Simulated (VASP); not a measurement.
Input of a VASP 6.6.1 run:

Contents of INCAR:

```
SYSTEM = IrO3
PREC     = Accurate       ! precision mode
ENCUT    = 520            ! plane-wave cutoff, eV
EDIFF    = 1E-6           ! SCF threshold, eV
ISMEAR   = 0              ! smearing method
SIGMA    = 0.5            ! smearing width, eV
LREAL    = .False.        ! projectors in reciprocal space
LASPH    = .True.         ! aspherical terms in the spheres
NELM     = 100            ! most SCF steps
ALGO     = Normal         ! electronic algorithm
ISIF     = 2              ! what is computed and relaxed
LWAVE    = .False.        ! write WAVECAR
LCHARG   = .False.        ! write CHGCAR
GGA      = PS             ! functional
NBANDS   = 22             ! bands
```

File KPOINTS:

```
Automatic mesh
0
Gamma
  6 6 6
  0 0 0
```

File POSCAR:

```
IrO3
1.0
    3.7909230000      0.0000000000      0.0000000000
    0.0000000000      3.7909230000      0.0000000000
    0.0000000000      0.0000000000      3.7909230000
Ir O
1 3
Direct
    0.5000000000      0.5000000000      0.5000000000
    0.5000000000      0.5000000000      0.0000000000
    0.0000000000      0.5000000000      0.5000000000
    0.5000000000      0.0000000000      0.5000000000
```

Potentials or basis: VASP PAW PBE potentials, release 64 (Ir, O).

Command:

```bash
$ cat potpaw_PBE.64/Ir/POTCAR potpaw_PBE.64/O/POTCAR > POTCAR
$ mpirun -np 1 vasp_std > vasp.out
```

Problem. Estimate the pressure.

Solution. -3.5 GPa.

Problem. Estimate the band gap on the k mesh.

Solution. None (metal or under the smearing width).

Caveat: the PAW data sets were made with another functional, which shifts forces and pressure a little; an odd number of electrons without spin polarisation forces a metal; a magnetic or distorted state may lie lower. Spin-orbit coupling is left out, which matters for the levels of Ir.

Run time: the PBEsol single point behind this (4 atoms in its input) needed 21 s on one MPI rank of Intel Xeon Platinum 8259CL (Skylake/Cascade Lake). The host was shared with other jobs.
